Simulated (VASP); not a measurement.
# GaSe (P6_3/mmc) in VASP: a series of runs, part 2 of 4

VASP 6.6.1. The steps go on from the part before.

**3. Optical spectrum, LDA**

The input, INCAR:

```
PREC     = Accurate       # precision mode
ENCUT    = 520            # plane-wave cutoff, eV
EDIFF    = 1E-6           # SCF threshold, eV
ISMEAR   = 0              # smearing method
SIGMA    = 0.02           # smearing width, eV
LREAL    = F              # projectors in reciprocal space
LASPH    = T              # aspherical terms in the spheres
NELM     = 80             # most SCF steps
ALGO     = Fast           # electronic algorithm
ISIF     = 2              # what is computed and relaxed
LWAVE    = F              # write WAVECAR
LCHARG   = F              # write CHGCAR
LOPTICS  = T              # frequency-dependent dielectric function
NBANDS   = 62             # bands
NEDOS    = 2000           # points of the DOS
CSHIFT   = 0.1
```

The input, KPOINTS:

```
regular mesh
0
Gamma
  6 6 2
```

The input, POSCAR:

```
GaSe
1.0
    3.7420000000      0.0000000000      0.0000000000
   -1.8710000000      3.2406670610      0.0000000000
    0.0000000000      0.0000000000     15.9190000000
Se Ga
4 4
Direct
    0.6666666667      0.3333333333      0.4000000000
    0.3333333333      0.6666666667      0.9000000000
    0.6666666667      0.3333333333      0.1000000000
    0.3333333333      0.6666666667      0.6000000000
    0.6666666667      0.3333333333      0.8230000000
    0.3333333333      0.6666666667      0.3230000000
    0.6666666667      0.3333333333      0.6770000000
    0.3333333333      0.6666666667      0.1770000000
```

Potentials or basis: VASP PAW LDA potentials, release 64 (Se, Ga_d).

Started as:

```sh
> cat potpaw_LDA.64/Se/POTCAR potpaw_LDA.64/Ga_d/POTCAR > POTCAR
> mpirun -np 1 vasp_std > vasp.out
```

OUTCAR:

```text
PREC = Accurate
   ENCUT = 520
   EDIFF = 1E-6
   ISMEAR = 0
   LREAL = F
   LASPH = T
   NELM = 80
   ISIF = 2

 ion  position               nearest neighbor table
   1  0.667  0.333  0.400-   6 2.48   6 2.48   6 2.48
   2  0.333  0.667  0.900-   5 2.48   5 2.48   5 2.48
   3  0.667  0.333  0.100-   8 2.48   8 2.48   8 2.48
   4  0.333  0.667  0.600-   7 2.48   7 2.48   7 2.48
   5  0.667  0.333  0.823-   7 2.32   2 2.48   2 2.48   2 2.48
   6  0.333  0.667  0.323-   8 2.32   1 2.48   1 2.48   1 2.48
   7  0.667  0.333  0.677-   5 2.32   4 2.48   4 2.48   4 2.48
   8  0.333  0.667  0.177-   6 2.32   3 2.48   3 2.48   3 2.48

  LATTYP: Found a hexagonal cell.
 ALAT       =     3.7420000000
 C/A-ratio  =     4.2541421700

  Lattice vectors:

 A1 = (   3.7420000000,   0.0000000000,   0.0000000000)
 A2 = (  -1.8710000000,   3.2406670610,   0.0000000000)
 A3 = (   0.0000000000,   0.0000000000,  15.9190000000)

Analysis of symmetry for initial positions (statically):
=====================================================================
 Subroutine PRICEL returns:
 Original cell was already a primitive cell.

 Routine SETGRP: Setting up the symmetry group for a
 hexagonal supercell.

 Subroutine GETGRP returns: Found 24 space group operations
 (whereof 12 operations were pure point group operations)
 out of a pool of 24 trial point group operations.

The static configuration has the point symmetry D_3d.
 The point group associated with its full space group is D_6h.

Analysis of symmetry for dynamics (positions and initial velocities):
=====================================================================
 Subroutine PRICEL returns:
 Original cell was already a primitive cell.

 Routine SETGRP: Setting up the symmetry group for a
 hexagonal supercell.

 Subroutine GETGRP returns: Found 24 space group operations
 (whereof 12 operations were pure point group operations)
 out of a pool of 24 trial point group operations.

The dynamic configuration has the point symmetry D_3d.
 The point group associated with its full space group is D_6h.

 Subroutine INISYM returns: Found 24 space group operations
 (whereof 12 operations are pure point group operations),
 and found     1 'primitive' translations

[... 152 lines left out ...]

 k-point     1 :       0.0000    0.0000    0.0000
  band No.  band energies     occupation
      1     -12.0267      2.00000
      2     -12.0266      2.00000
      3     -11.8400      2.00000
      4     -11.8400      2.00000
      5     -11.8399      2.00000
      6     -11.8399      2.00000
[... 731 lines left out ...]
     49      10.6752      0.00000
     50      10.6752      0.00000
 [bands above 50 left out]

------------------------ aborting loop because EDIFF is reached ----------------------------------------

  FORCE on cell =-STRESS in cart. coord.  units (eV):
  Direction    XX          YY          ZZ          XY          YZ          ZX
  --------------------------------------------------------------------------------------
  -------------------------------------------------------------------------------------
  Total       -2.8401886     -2.8401886      0.0704944      0.0000000      0.0000000      0.0000000
  in kB      -23.5723989    -23.5723989      0.5850744      0.0000000      0.0000000      0.0000000
  external PRESSURE =     -15.5199078 kB  Pullay stress =       0.0000000 kB

 VOLUME and BASIS-vectors are now :
 -----------------------------------------------------------------------------
  energy-cutoff  :      520.00
  volume of cell :      193.04
      direct lattice vectors                 reciprocal lattice vectors
     3.742000000  0.000000000  0.000000000     0.267236772  0.154289222  0.000000000
    -1.871000000  3.240667061  0.000000000     0.000000000  0.308578444  0.000000000
     0.000000000  0.000000000 15.919000000     0.000000000  0.000000000  0.062818016

 POSITION                                       TOTAL-FORCE (eV/Angst)
 -----------------------------------------------------------------------------------
      1.87100      1.08022      6.36760         0.000000      0.000000     -0.539794
     -0.00000      2.16044     14.32710        -0.000000     -0.000000     -0.539794
      1.87100      1.08022      1.59190         0.000000      0.000000      0.539794
     -0.00000      2.16044      9.55140         0.000000     -0.000000      0.539794
      1.87100      1.08022     13.10134         0.000000     -0.000000      1.226490
     -0.00000      2.16044      5.14184        -0.000000      0.000000      1.226490
      1.87100      1.08022     10.77716        -0.000000     -0.000000     -1.226490
     -0.00000      2.16044      2.81766         0.000000      0.000000     -1.226490
 -----------------------------------------------------------------------------------
    total drift:                               -0.000000      0.000000      0.000000

  FREE ENERGIE OF THE ION-ELECTRON SYSTEM (eV)
  ---------------------------------------------------
  free  energy   TOTEN  =       -35.2358199045 eV

  energy  without entropy=      -35.2358199045  energy(sigma->0) =      -35.23581990

 electrical conductivity sigma (Mega S m-1) (frequency dependency in vasprun.xml)
  --------------------------------------------------------------------------------------
       0.000      -0.000      -0.000
      -0.000       0.000       0.000
       0.000      -0.000       0.000

  frequency dependent IMAGINARY DIELECTRIC FUNCTION (independent particle, no local field effects) density-density
     E(ev)      X         Y         Z        XY        YZ        ZX
  --------------------------------------------------------------------------------------------------------------
     0.00000     0.00000     0.00000     0.00000     0.00000     0.00000     0.00000
     0.34013     0.04450     0.04450     0.20042    -0.00000     0.00000     0.00000
     0.68026     0.09714     0.09714     0.95148    -0.00000     0.00000     0.00000
     1.02038     0.17374     0.17374     8.72748    -0.00000     0.00000     0.00000
     1.36051     0.33305     0.33305     0.80369    -0.00000     0.00000     0.00000
     1.70064     1.21068     1.21068     0.44136    -0.00000     0.00000     0.00000
[... 92 lines left out ...]
    33.33250     0.00158     0.00158     0.00155     0.00000     0.00000     0.00000
    33.67263     0.00153     0.00153     0.00149     0.00000     0.00000     0.00000

  frequency dependent      REAL DIELECTRIC FUNCTION (independent particle, no local field effects) density-density
     E(ev)        X           Y           Z          XY          YZ          ZX
  --------------------------------------------------------------------------------------------------------------
     0.00000    10.33972    10.33972    10.60354    -0.00000     0.00000     0.00000
     0.34013    10.41403    10.41403    10.89814    -0.00000     0.00000     0.00000
     0.68026    10.64974    10.64974    12.29086    -0.00000     0.00000     0.00000
     1.02038    11.09572    11.09572     7.02420    -0.00000     0.00000     0.00000
     1.36051    11.89715    11.89715     7.62776    -0.00000     0.00000     0.00000
     1.70064    13.67747    13.67747     9.38769    -0.00000     0.00000     0.00000
[... 92 lines left out ...]
    33.33250     0.76210     0.76210     0.76964     0.00000    -0.00000    -0.00000
    33.67263     0.76739     0.76739     0.77480     0.00000    -0.00000    -0.00000

  frequency dependent IMAGINARY DIELECTRIC FUNCTION (independent particle, no local field effects) current-current
     E(ev)      X         Y         Z        XY        YZ        ZX
  --------------------------------------------------------------------------------------------------------------
     0.00000   109.77571   109.77571   112.70549    -0.00000    -0.00000    -0.00000
     0.34013     5.57668     5.57668     6.00559    -0.00000    -0.00000    -0.00000
     0.68026     2.93239     2.93239     4.25541    -0.00000    -0.00000    -0.00000
     1.02038     2.15112     2.15112     9.80325    -0.00000    -0.00000    -0.00000
     1.36051     1.93355     1.93355     1.77292    -0.00000    -0.00000    -0.00000
     1.70064     2.69971     2.69971     1.42632    -0.00000    -0.00000    -0.00000
[... 92 lines left out ...]
    33.33250     0.00016     0.00016     0.00016     0.00000     0.00000     0.00000
    33.67263     0.00015     0.00015     0.00015     0.00000     0.00000     0.00000

  frequency dependent      REAL DIELECTRIC FUNCTION (independent particle, no local field effects) current-current
     E(ev)        X           Y           Z          XY          YZ          ZX
  --------------------------------------------------------------------------------------------------------------
     0.00000    10.30880    10.30880    10.48753    -0.00000     0.00000    -0.00000
     0.34013    10.38216    10.38216    10.75776    -0.00000     0.00000    -0.00000
     0.68026    10.61526    10.61526    11.98008    -0.00000     0.00000    -0.00000
     1.02038    11.05531    11.05531     5.31895    -0.00000     0.00000    -0.00000
     1.36051    11.84101    11.84101     7.52777    -0.00000     0.00000    -0.00000
     1.70064    13.52586    13.52586     9.34104    -0.00000     0.00000    -0.00000
[... 92 lines left out ...]
    33.33250     0.76217     0.76217     0.76972     0.00000    -0.00000     0.00000
    33.67263     0.76746     0.76746     0.77488     0.00000    -0.00000     0.00000
```

It took 3 min on 1 thread of Intel Xeon Platinum 8488C (Sapphire Rapids), shared host; peak memory 0.43 GiB.

Results:

* Free energy: -35.2358 eV
* Pressure: -1.6 GPa
* Largest force: 1.226 eV/Å
* Band gap on the k mesh: 0.99 eV, direct

Forces in eV/Å, atoms in the order of the input:
```
Se   0.000  0.000 -0.540
Se   0.000  0.000 -0.540
Se   0.000  0.000  0.540
Se   0.000  0.000  0.540
Ga   0.000  0.000  1.226
Ga   0.000  0.000  1.226
Ga   0.000  0.000 -1.226
Ga   0.000  0.000 -1.226
```

Levels at points of the mesh, in eV from the valence-band top:
| k point | band 36 | band 37 | band 38 | band 39 | band 40 | band 41 |
| --- | --- | --- | --- | --- | --- | --- |
| (0.00, 0.00, 0.00) | -0.91 | -0.91 | 0.00 | 0.99 | 2.07 | 2.34 |
| (0.50, 0.00, 0.00) | -2.14 | -2.09 | -1.94 | 1.08 | 1.18 | 1.81 |
| (0.00, 0.00, 0.50) | -0.95 | -0.93 | -0.93 | 1.68 | 1.68 | 2.37 |
| (0.50, 0.00, 0.50) | -2.24 | -2.17 | -2.17 | 1.38 | 1.38 | 1.61 |

Dielectric function (mean over the directions given):
```csv
energy (eV),real part,imaginary part
0.26,10.51,0.07
0.68,11.20,0.38
1.19,9.62,0.83
1.70,12.25,0.95
2.21,12.52,1.01
2.72,13.33,4.73
3.23,17.40,6.96
3.74,14.89,21.16
4.25,-1.61,20.86
4.76,-2.31,6.72
5.27,-0.92,9.04
5.78,-0.49,10.42
6.29,-2.11,9.79
6.80,-5.46,5.64
7.31,-2.10,4.49
7.82,-3.13,3.71
8.33,-3.10,3.00
8.84,-2.05,2.14
9.35,-2.02,2.71
9.86,-2.10,2.23
10.29,-1.71,1.83
10.80,-1.68,1.55
11.31,-1.66,0.96
11.82,-1.21,0.79
12.33,-1.04,0.68
12.84,-1.06,0.60
13.35,-0.86,0.36
13.86,-0.62,0.27
14.37,-0.41,0.26
14.88,-0.44,0.31
15.39,-0.28,0.15
15.90,-0.11,0.15
16.41,-0.02,0.14
16.92,0.06,0.13
17.43,0.11,0.15
17.94,0.16,0.11
18.45,0.25,0.13
18.96,0.28,0.15
19.47,0.25,0.19
19.98,0.26,0.14
```

Caveat: spectra need much finer meshes, so this one isn't converged; independent-particle spectra lack excitons; forces of over 1 eV/Å show positions far from the minimum, so gaps and moduli don't describe the material at rest. A k mesh can miss the band edges.

[end of part 2 of 4]
